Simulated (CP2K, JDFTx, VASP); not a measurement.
Pb: energy against volume and a worked fit

The structure is cubic, space group Fm-3m (No. 225). The conventional cell has a = 4.950 Å, b = 4.950 Å, c = 4.950 Å, α = 90.00°, β = 90.00°, γ = 90.00°. Around Pb (site symmetry m-3m) lie 12 Pb at 3.50 Å.

The cell was scaled at fixed shape and fractions and run with CP2K, POTENTIAL_UZH Pb GTH-SCAN-q4; TZVP-MOLOPT-SCAN-GTH basis; r2SCAN, k mesh 9 × 9 × 9 on the cell of 1 atom, fermi-dirac occupations of 0.05 eV, no spin polarisation, no spin-orbit coupling. Energies are those that the program minimises, any entropy of the smearing included. For a metal such a mesh isn't converged to the digits shown.

```csv
V (Å³/atom),energy over the lowest row (meV/atom)
28.5032,14.587
29.1097,5.539
29.7161,0.812
30.3226,0.000
30.9290,2.727
31.5355,?
32.1419,17.328
```

Question: Fit the third-order Birch-Murnaghan form, give V0, B0 and B′, and predict the energy left open.

Answer: With y = (V0/V)^(2/3), E = E0 + (9 V0 B0/16) [(y - 1)³ B′ + (y - 1)² (6 - 4y)]. Least squares through the rows shown give V0 = 30.1503 Å³/atom, E0 = -0.136 meV, B0 = 47.56 GPa (1 eV/Å³ = 160.218 GPa) and B′ = 4.22, with a largest miss of 0.009 meV. At V = 31.5355 the form with these constants gives 8.599 meV; the run gave 8.627 meV an atom. Other set-ups at this level, from all their volumes (Å³/atom, GPa): JDFTx, SG15-PBE-1.2 (made for PBE): V0 30.000, B0 49.01; VASP, PBE PAW files Pb_d, 520 eV (made for PBE): V0 31.088, B0 45.14. Measured volume: 30.32 Å³/atom at 298.15 K (COD entry, doi:10.1063/1.1698520), so the fit lies -0.6 % from it. The runs are for a static lattice.

The curve describes a soft metal whose energy rises faster on compression than on expansion, as short-range repulsion outgrows the loss of cohesion. The softness fits lead's bonding: the 6s pair is held deep by relativistic contraction and contributes little, leaving mainly the two 6p electrons to bind large atoms. The omitted point is recovered to well within 0.1 meV, which supports the fitted form for interpolation but tests neither the functional nor stronger compression.

The closeness to the measured volume is probably partly fortuitous. Lead expands markedly on warming, so a static volume should lie clearly below the room-temperature one; allowing for this would likely turn the small underestimate into an overestimate. The three set-ups also differ by more than the -0.6 % deviation, perhaps because their pseudopotentials treat the core differently, so the agreement can't be credited to r2SCAN alone. Across all three, a larger equilibrium volume goes with a lower bulk modulus, as expected when the same bonding electrons are spread over more space.

Wall times, where recorded: r2SCAN equation of state in CP2K, 2.7 min on one thread of Arm Neoverse V1. The hosts were shared with other jobs.
